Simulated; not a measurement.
Predict the output of the script below (unnamed code's Python interface).

`convert_la2gacoo6.py`:
```python
# -*- coding: utf-8 -*-
import dft as az

SMEARING_WIDTH = 0.1
K_DENSITY = 3.4

crystal = (
    az.Lattice.from_parameters(5.55246, 5.55246, 13.40783, alpha=90, beta=90, gamma=120)
    .space_group(148)
    .atom('La', (1 / 3, 2 / 3, 0.91653))
    .atom('Ga', (1 / 3, 2 / 3, 1 / 6))
    .atom('Co', (0.0, 0.0, 0.0))
    .atom('O', (0.44258, 0.00048, 0.24976))
    .primitive()
    .moments(Co=1.8)
)

calculation = (
    crystal.calculation()
    .hubbard('Co', 'd', u=2.9, j=0.9)
    .occupations(az.OccupationsMethod.FERMI_DIRAC, width=SMEARING_WIDTH)
    .kpoints(density=K_DENSITY)
    .spin('collinear')
    .forces()
    .stress()
)
print(calculation.to_yaml(atoms='all'))
```

Running `python convert_la2gacoo6.py` prints:
```text
crystal:
  lattice:
    - [2.776230000000001, 1.6028571378323153, 4.4692766666666675]
    - [-2.776229999999999, 1.6028571378323153, 4.4692766666666675]
    - [-6.14514151483261e-16, -3.2057142756646293, 4.4692766666666675]
  atoms:
    - { symbol: La, position: [0.24986333333333333, 0.24986333333333333, 0.24986333333333333] }
    - { symbol: La, position: [0.7501366666666667, 0.7501366666666667, 0.7501366666666667] }
    - { symbol: Ga, position: [0.5, 0.5, 0.5] }
    - { symbol: Co, position: [0.0, 0.0, 0.0] }
    - { symbol: O, position: [0.69234, 0.80766, 0.24928] }
    - { symbol: O, position: [0.75072, 0.30766000000000004, 0.19233999999999996] }
    - { symbol: O, position: [0.19233999999999998, 0.7507199999999998, 0.30766000000000004] }
    - { symbol: O, position: [0.30765999999999993, 0.19233999999999998, 0.7507199999999999] }
    - { symbol: O, position: [0.80766, 0.24928000000000017, 0.6923400000000001] }
    - { symbol: O, position: [0.24927999999999995, 0.69234, 0.8076599999999999] }
  conventional_axes:
    - [1, -1, 0]
    - [0, 1, -1]
    - [1, 1, 1]
kpoints:
  mp_grid:
    kspacing: 0.29411764705882354
hamiltonian:
  hubbard:
    - { species: Co, l: d, u: 2.9, j: 0.9 }
magnetization:
  spin_polarized: true
  per_species:
    Co: 1.8
scf:
  occupations:
    method: fermi_dirac
    width: 0.1
output:
  forces: true
  stress: true
```

The input is only written out: it wasn't run, and its settings aren't tested. The structure comes from a database and needn't be a stable phase.

(A comment or docstring line of the script was reworded after the run, the code is as it ran.)

Cost: the run behind this (10 atoms in its input) took 0.3 s of wall time on one thread of Arm Neoverse V2. The host was shared with other jobs. The program was a development build.
